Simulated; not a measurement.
CrAgSe2 (R3m)

Computed with DFT PBEsol, scalar-relativistic, plane waves, PAW.

Settings: cutoff 420 eV, Γ-centred mesh 12×12×12 on the computed 4-atom cell, Gaussian smearing of 0.02 eV; collinear spin from starting moments 3.04 0 0 0 μB.

The structure is relaxed at this level of theory with its symmetry kept. Whether it is the stable form of this composition wasn't checked.

```
Cr Ag Se
1.0
     1.84034    1.06252    6.89376
    -1.84034    1.06252    6.89376
     0.00000   -2.12504    6.89376
Cr Ag Se
1 1 2
Direct
  0.99569 0.99569 0.99569
  0.14538 0.14538 0.14538
  0.26637 0.26637 0.26637
  0.72956 0.72956 0.72956
```

**Question.** Formation energy from the elements' standard states (uncorrected)?

**Answer.** -0.298 eV/atom.

**Question.** Kohn–Sham band gap?

**Answer.** 0.30 eV, indirect from (-0.094, 0.016, 0.016) to (0.203, 0.203, 0.487).

**Question.** Löwdin character of the top 1 eV of the valence band?

**Answer.** Cr 3d 54 %, Se 4p 36 %.

**Question.** Löwdin character of the lowest 1 eV of the conduction band?

**Answer.** Cr 3d 63 %, Se 4p 19 %, unprojected 5 % (semilocal functionals without a Hubbard U place empty 3d levels too low).

**Question.** Electron masses at the edge by Cartesian direction of the computed cell, whose vectors are (1.840, 1.063, 6.894), (-1.840, 1.063, 6.894), (0.000, -2.125, 6.894) Å (m_e; degenerate bands sorted by energy; no spin-orbit coupling)?

**Answer.** x: 0.30; y: 0.29; z: 0.25.

**Question.** Hole masses at the edge by Cartesian direction of the computed cell, whose vectors are (1.840, 1.063, 6.894), (-1.840, 1.063, 6.894), (0.000, -2.125, 6.894) Å (m_e; degenerate bands sorted by energy; no spin-orbit coupling)?

**Answer.** x: 2.4; y: 4.0; z: 0.85.

**Question.** Bader charges (e)?

**Answer.** Cr (1 in the cell) 1.09, Ag (1 in the cell) 0.27, Se (1 in the cell) -0.65, Se (1 in the cell) -0.70.

**Question.** Total moment?

**Answer.** 3.00 μB per cell.

**Question.** Site moments (μB; atoms counted from 1 over the whole cell)?

**Answer.** Cr (atom 1) 2.76, Se (atom 3) -0.08.

Only this magnetic start was tried.

Timing: 6 of the runs behind this took 1.3 s to 8 min of wall time each (median 66 s), on 1 to 4 threads of Arm Neoverse V1 (where recorded). Launch command of the longest: `dft run input.yaml --threads 1 --pin off --max-ram 2560MiB --backend cpu --events-out ev --progress --plain --runs-dir out`. Some hosts were shared, and the program was a development build.
